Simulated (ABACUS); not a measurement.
Input of an ABACUS 3.10.1 run:

run_abacus.py

```python
"""ABACUS run from a structure file: ASE reads it, the script writes STRU, KPT and INPUT."""
import re
import subprocess
from ase.io import read
from ase.units import Bohr

atoms = read("MgTe.cif")
atoms = atoms[(-atoms.numbers).argsort(kind="stable")]  # ABACUS lists atoms element by element
pseudo = {'Te': 'Te.upf', 'Mg': 'Mg.upf'}
orbital = {}
magmoms = None
kmesh = [6, 6, 3]
params = {
    'suffix': 'MgTe',
    'calculation': 'scf',
    'basis_type': 'pw',
    'pseudo_dir': './',
    'symmetry': 1,
    'dft_functional': 'pbesol',
    'ecutwfc': 84,
    'pseudo_rcut': 7,
    'nspin': 1,
    'nbands': 38,
    'ks_solver': 'dav',
    'smearing_method': 'fd',
    'smearing_sigma': 0.00367493,
    'scf_thr': 1e-08,
    'scf_nmax': 100,
    'mixing_type': 'broyden',
    'mixing_beta': 0.7,
    'cal_force': 1,
    'cal_stress': 1,
    'out_chg': 1,
    'kpar': 4,
}

symbols = atoms.get_chemical_symbols()
elements = list(dict.fromkeys(symbols))
lines = ["ATOMIC_SPECIES"] + [f"{e} {atoms.get_masses()[symbols.index(e)]:.4f} {pseudo[e]}" for e in elements]
if orbital:
    lines += ["", "NUMERICAL_ORBITAL"] + [orbital[e] for e in elements]
lines += ["", "LATTICE_CONSTANT", f"{1 / Bohr:.10f}", "", "LATTICE_VECTORS"]
lines += [" ".join(f"{x:.10f}" for x in v) for v in atoms.cell]
lines += ["", "ATOMIC_POSITIONS", "Direct"]
for e in elements:
    lines += ["", e, "0.0", str(symbols.count(e))]
    for i, p in enumerate(atoms.get_scaled_positions(wrap=False)):
        if symbols[i] == e:
            mag = "" if magmoms is None else " mag " + " ".join(str(x) for x in (magmoms[i] if isinstance(magmoms[i], list) else [magmoms[i]]))
            lines.append(" ".join(f"{x:.10f}" for x in p) + " 1 1 1" + mag)
open("STRU", "w").write("\n".join(lines) + "\n")
open("KPT", "w").write("K_POINTS\n0\nGamma\n%d %d %d 0 0 0\n" % tuple(kmesh))
open("INPUT", "w").write("INPUT_PARAMETERS\n" + "".join(f"{k:<20s}{v}\n" for k, v in params.items()))

done = subprocess.run(['mpirun', '-np', '4', 'abacus'])
if done.returncode:
    raise SystemExit(done.returncode)
log = open("OUT.MgTe/running_scf.log").read()
print("final energy (eV):", re.findall(r"FINAL_ETOT_IS (\S+)", log))
```

Contents of MgTe.cif:

```cif
data_MgTe
_cell_length_a 4.52000000
_cell_length_b 4.52000000
_cell_length_c 7.33000000
_cell_angle_alpha 90.00000000
_cell_angle_beta 90.00000000
_cell_angle_gamma 120.00000000
_space_group_name_H-M_alt 'P1'
_space_group_name_Hall 'P 1'
_space_group_IT_number 1
loop_
_space_group_symop_operation_xyz
'x,y,z'
loop_
_atom_site_label
_atom_site_type_symbol
_atom_site_symmetry_multiplicity
_atom_site_Wyckoff_symbol
_atom_site_fract_x
_atom_site_fract_y
_atom_site_fract_z
_atom_site_occupancy
Te1 Te 1 a 0.6666666667 0.3333333333 0.8850000000 1
Te2 Te 1 a 0.3333333333 0.6666666667 0.3850000000 1
Mg1 Mg 1 a 0.6666666667 0.3333333333 0.5000000000 1
Mg2 Mg 1 a 0.3333333333 0.6666666667 0.0000000000 1
```

Potentials or basis: PseudoDojo NC SR 0.4.1 PBEsol standard, plane waves.

Launch:

```bash
$ OMP_NUM_THREADS=1 python run_abacus.py > log
```

Q: Estimate the band gap on the k mesh.

A: 2.42 eV, direct.

Q: What does it give for the largest force?

A: 0.227 eV/Å.

Q: What does it give for the pressure?

A: 1.2 GPa.

Forces in eV/Å, atoms in the order of the input:
```
Te   0.000  0.000 -0.227
Te   0.000  0.000 -0.227
Mg   0.000  0.000  0.227
Mg   0.000  0.000  0.227
```

Caveat: spin-orbit coupling is left out, which moves the levels of the heavy elements; an odd mesh through Γ misses points on the zone boundary, where band edges often lie.

Time and hardware: the PBEsol band structure behind this (4 atoms in its input) needed 75 s (wall time) on 4 MPI ranks of AMD EPYC 7571. The host was shared with other jobs, which can slow a run.
